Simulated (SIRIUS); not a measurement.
**GeS2 under changes of volume**

One of the cells (23.067 Å³/atom); the others are scaled copies at fixed shape and fractional positions:

```xyz
6
Lattice="3.4873 0.0000 0.0000 0.0000 3.4873 0.0000 0.0000 0.0000 11.3804" Properties=species:S:1:pos:R:3 pbc="T T T"
Ge    1.7437    1.7437    0.0000
Ge    0.0000    0.0000    5.6902
S     1.7437    0.0000    1.4050
S     1.7437    0.0000    7.0952
S     0.0000    1.7437    4.2852
S     0.0000    1.7437    9.9754
```

Measurements of this composition are mostly on another form, of space group No. 14.

```yaml
Program: SIRIUS 7.12.0
Functional: PBEsol
Potentials_or_basis: all-electron FP-LAPW
Cutoff: 222 eV
Basis: apw+lo standard
k_mesh: 6 × 6 × 2
Occupations: fermi-dirac, width 0.05 eV
Spin: no spin polarisation
```

```csv
volume (Å³/atom),energy over the lowest point (meV/atom),gap on the mesh (eV)
21.683,19.58,1.32
22.145,8.25,1.22
22.606,1.76,1.13
23.067,0.00,1.04
23.529,2.19,0.95
23.990,8.23,0.87
24.451,?,?
```

Problem. What does the run at 24.451 Å³/atom give?

Solution. Energy over the lowest point 17.18 meV/atom; gap on the mesh 0.80 eV.

Worked out: A Birch-Murnaghan fit of order 3 (a polynomial in V^(-2/3)) to the other rows has its minimum at 23.04 Å³/atom with B0 = V·E''(V) = 72 GPa and B' = 3.6 at fixed shape and positions, which overstates the stiffness. It gives 17.68 meV/atom at 24.451 Å³/atom, against the run's 17.18. A straight line through the other rows of the gap, of slope -4.45 eV per unit of ln V, extrapolates to 0.78 eV, against the run's 0.80.

Energies are extrapolated to zero smearing.


A mesh can miss the band edges. Spin-orbit coupling on Ge is left out.

Cost: 7 timed runs behind this (PBEsol equation of state; inputs of 6 atoms) needed 5.6 to 6.7 min of wall time each (median 6.1 min), on 2 threads of Arm Neoverse V2. The hosts were shared with other jobs.
